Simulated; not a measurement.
Relaxed bulk CdAu:

Space group Pm-3m (No. 221). a = 3.388 Å, b = 3.388 Å, c = 3.388 Å, α = 90.00°, β = 90.00°, γ = 90.00°
| atom | site | symmetry | x | y | z |
| --- | --- | --- | --- | --- | --- |
| Cd | 1b | m-3m | 0.5000 | 0.5000 | 0.5000 |
| Au | 1a | m-3m | 0.0000 | 0.0000 | 0.0000 |

Miller indices refer to the conventional cell of Pm-3m (No. 221), a = 3.388 Å, b = 3.388 Å, c = 3.388 Å, α = 90.00°, β = 90.00°, γ = 90.00°.

Consider the (100) slab of 8 planes, 11.9 Å thick with 15 Å of vacuum as cut; outer planes Au (top) and Cd (bottom), all atoms relaxed.

Theory: DFT PBE, scalar-relativistic, plane waves, PAW. Plane waves to 420 eV, a k mesh through Γ of 10×10×1 on the computed 8-atom cell and Gaussian smearing (0.10 eV); no spin polarisation. A dipole correction removes the field between periodic images along c.

The work function read from the bulk's Fermi level differs by 0.18 eV, so the slab's middle doesn't match the bulk reference (too thin, or relaxed to another structure or magnetic state).

Question: Give the surface energy (mean of both faces).

Answer: 0.88 J/m².

Question: Give the work function.

Answer: 4.77 eV (top), 3.69 eV (bottom).

Question: Give the dipole of the slab along +c, per cell.

Answer: -0.07 e·Å.

Question: The top two planes lie 1.694 Å apart in the bulk. How does relaxation change this?

Answer: The spacing becomes 1.505 Å (-11.2 %).

Spin-orbit coupling is left out, which matters for the bands of heavy elements.

Wall-clock times, where recorded: PBE cell relaxation (2 atoms), 9.3 s on 2 threads; PBE single point (2 runs, 2 to 8 atoms), 1.2 to 34 s each on one thread; PBE relaxation (8 atoms), 2.6 min on one thread. They ran on Arm Neoverse V2 or Intel Xeon 6975P-C (Granite Rapids), where recorded. Each time covers all that its run computed. Some hosts were shared, so the times are rough. The program was a development build.
